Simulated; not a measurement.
## InPt3 (Yixunite) under changes of volume

One of the cells (15.856 Å³/atom); the others are scaled copies at fixed shape and fractional positions:

```
CELL_PARAMETERS angstrom
3.98800 0.00000 0.00000
0.00000 3.98800 0.00000
0.00000 0.00000 3.98800
ATOMIC_POSITIONS crystal
Pt 0.50000 0.00000 0.50000
Pt 0.00000 0.50000 0.50000
Pt 0.50000 0.50000 0.00000
In 0.00000 0.00000 0.00000
```

| Property | Result |
| --- | --- |
| Program | unnamed code |
| Functional | r2SCAN |
| Potentials or basis | built-in PAW |
| Cutoff | 500 eV (not typed: the program's choice for these potentials) |
| k mesh | 7 × 7 × 7 |
| Occupations | fermi-dirac, width 0.05 eV |
| Spin | no spin polarisation |

```csv
volume (Å³/atom),energy over the lowest point (meV/atom),pressure (GPa)
14.905,80.57,22.3
15.222,43.26,15.6
15.539,18.31,9.8
15.856,4.32,4.6
16.174,0.00,0.0
16.491,4.23,-4.1
16.808,?,?
```

Problem. What does the run at 16.808 Å³/atom give?

Solution. Energy over the lowest point 16.00 meV/atom; pressure -7.6 GPa.

Worked out: A Birch-Murnaghan fit of order 3 (a polynomial in V^(-2/3)) to the other rows has its minimum at 16.17 Å³/atom with B0 = V·E''(V) = 220 GPa and B' = 5.3. It gives 16.01 meV/atom at 16.808 Å³/atom, against the run's 16.00, and -dE/dV = -7.7 GPa, against -7.6.

Energies are extrapolated to zero smearing.

Caveats: the PAW data sets come from PBE, with cores solved anew for the run's functional, which leaves a small shift of forces and pressure.

Cost: 7 timed runs behind this (r2SCAN single point; inputs of 4 atoms) took 2.9 to 4.3 s of wall time each (median 3.2 s), on 2 threads of AMD EPYC 7R43 (Zen 3). Launch command: `dft run input.yaml --threads 2 --pin off --max-ram 5632MiB --backend cpu --events-out ev --progress --plain --runs-dir out`. The hosts were shared, so the times are rough. The program was a development build.
